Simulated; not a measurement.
Relax this structure to zero stress and force, keeping its symmetry:

Space group Pm-3m (No. 221). a = 3.336 Å, b = 3.336 Å, c = 3.336 Å, α = 90.00°, β = 90.00°, γ = 90.00°
| atom | site | symmetry | x | y | z |
| --- | --- | --- | --- | --- | --- |
| Hf | 1a | m-3m | 0.0000 | 0.0000 | 0.0000 |
| Pt | 1b | m-3m | 0.5000 | 0.5000 | 0.5000 |

Level of theory: DFT PBE, scalar-relativistic, plane waves, PAW.

Cutoff 420 eV; k points 12×12×12 on the computed 2-atom cell (Γ-centred); Gaussian smearing, width 0.10 eV; no spin polarisation.

What does it relax to?

The volume drops by 0.03 Å³/atom to 18.54 Å³/atom, and the energy changes by under 0.1 meV/atom. Final structure:
Space group Pm-3m (No. 221). a = 3.335 Å, b = 3.335 Å, c = 3.335 Å, α = 90.00°, β = 90.00°, γ = 90.00°
| atom | site | symmetry | x | y | z |
| --- | --- | --- | --- | --- | --- |
| Hf | 1a | m-3m | 0.0000 | 0.0000 | 0.0000 |
| Pt | 1b | m-3m | 0.5000 | 0.5000 | 0.5000 |

Course of the relaxation (steps run on the plane waves of an earlier cell, and the basis is chosen afresh near the end, so energy and pressure can step there; trial steps that raised the energy were taken back; energies are free energies):

```json
{"step": "1", "E − E_final (meV/atom)": "0.0", "P (GPa)": "-0.25", "V (Å³/atom)": "18.57"}
{"step": "2", "E − E_final (meV/atom)": "0.1", "P (GPa)": "0.71", "V (Å³/atom)": "18.47"}
{"step": "3", "E − E_final (meV/atom)": "0.0", "P (GPa)": "0.00", "V (Å³/atom)": "18.54"}
{"step": "4", "E − E_final (meV/atom)": "0.0", "P (GPa)": "0.00", "V (Å³/atom)": "18.54"}
```

Spin–orbit coupling is left out, which can shift energies with elements as heavy as these.

Cost: a run of the PBE cell relaxation behind this (2 atoms in its input) needed 9.7 s of wall time on 2 threads of Arm Neoverse V1. Command: `dft run input.yaml --threads 2 --pin off --max-ram 5120MiB --backend cpu --events-out ev --progress --plain --runs-dir out`. The host was shared with other jobs. The program was a development build.
